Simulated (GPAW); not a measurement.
A run of GPAW 26.7.0 is set up as follows.

The input run.py:

```python
from ase import Atoms
from ase.dft.bandgap import bandgap
from ase.io import write
from ase.units import GPa
from gpaw import GPAW, PW

atoms = Atoms(['Ir'],
              cell=[[0.06446927, 1.83735574, 1.75604886],
                    [1.94181314, 0.07743499, 1.74308315],
                    [2.17282487, 2.05540176, -0.15357675]],
              scaled_positions=[[0.0, 0.0, 0.0]],
              pbc=True)

calc = GPAW(mode=PW(600),
            xc='revPBE',
            kpts={'size': (9, 9, 8), 'gamma': True},
            occupations={'name': 'fermi-dirac', 'width': 0.05},
            nbands=16,
            convergence={'density': 1e-05, 'energy': 1e-05},
            maxiter=150,
            txt='gpaw.txt')
atoms.calc = calc
energy = atoms.get_potential_energy()
forces = atoms.get_forces()
stress = atoms.get_stress()
calc.write('gs.gpw')
write('result.traj', atoms)
print(f'Energy: {energy:.6f} eV')
print('Forces (eV/A):')
print(forces.round(4))
print('Stress (GPa):', (stress / GPa).round(3))
print('Fermi level:', round(calc.get_fermi_level(), 4), 'eV')
print(f'Gap: {bandgap(calc)[0]:.4f} eV, direct: {bandgap(calc, direct=True)[0]:.4f} eV')
```

Potentials or basis: the program's PAW data sets (release 1.2.1) made for this functional, pw.

Run with:

```sh
$ OMP_NUM_THREADS=1 python run.py
```

Question: Estimate the band gap on the k mesh.

Answer: None (metal or under the smearing width).

Question: Estimate the pressure.

Answer: 30.8 GPa.

Stress tensor (GPa, compression positive):
```
 19.78 -24.80  20.44
-24.80  39.12  23.13
 20.44  23.13  33.36
```

Caveat: the pressure on the cell as given is tens of GPa. Spin-orbit coupling is left out, which matters for the levels of Ir.

Timing: the revPBE single point behind this took 47 s on one thread of Arm Neoverse V1. The host was shared with other jobs.
